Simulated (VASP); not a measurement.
Wanted: the native input for a VASP 6.6.1 run.

| Item | Value |
| --- | --- |
| Task | single point |
| Functional | PBE |
| Potentials or basis | VASP PAW PBE potentials, release 64 (Ni, H) |
| Cutoff | 520 eV |
| k mesh | 20 × 20 × 20 |
| Occupations | gaussian, width 0.1 eV |
| Spin | no spin polarisation |
| Dipole correction | no |
| Further INCAR settings | ALGO = Fast; EDIFF = 1e-06; NBANDS = 12 |

The structure of NiH lies in POSCAR:

```
NiH
1.0
    0.0000000000      1.8609933599      1.8609933599
    1.8609933599      0.0000000000      1.8609933599
    1.8609933599      1.8609933599      0.0000000000
Ni H
1 1
Direct
    0.0000000000      0.0000000000      0.0000000000
    0.5000000000      0.5000000000      0.5000000000
```

The cell comes from a database or a generator and needn't be the stable form of this composition.

These files were run (other wordings do the same):

INCAR

```
ALGO = Fast
EDIFF = 1E-6
ENCUT = 520
GGA = PE
ISIF = 2
ISMEAR = 0
LASPH = True
LCHARG = True
LELF = True
LREAL = False
LVHAR = True
LWAVE = False
NBANDS = 12
NELM = 100
PREC = Accurate
SIGMA = 0.1
```

KPOINTS

```
k-points
0
Gamma
  20 20 20
```

Potentials or basis: VASP PAW PBE potentials, release 64 (Ni, H).

Launch:

```console
$ cat potpaw_PBE.64/Ni/POTCAR potpaw_PBE.64/H/POTCAR > POTCAR
$ mpirun -np 1 vasp_std > vasp.out
```

Results of the run:

```
Pressure               : -0.9 GPa
Band gap on the k mesh : none (metal or under the smearing width)
```

Run time: 50 s on 1 thread of Intel(R) Xeon(R) Platinum 8175M CPU @ 2.50GHz (Skylake/Cascade Lake), on a shared host, peak memory 0.15 GiB.
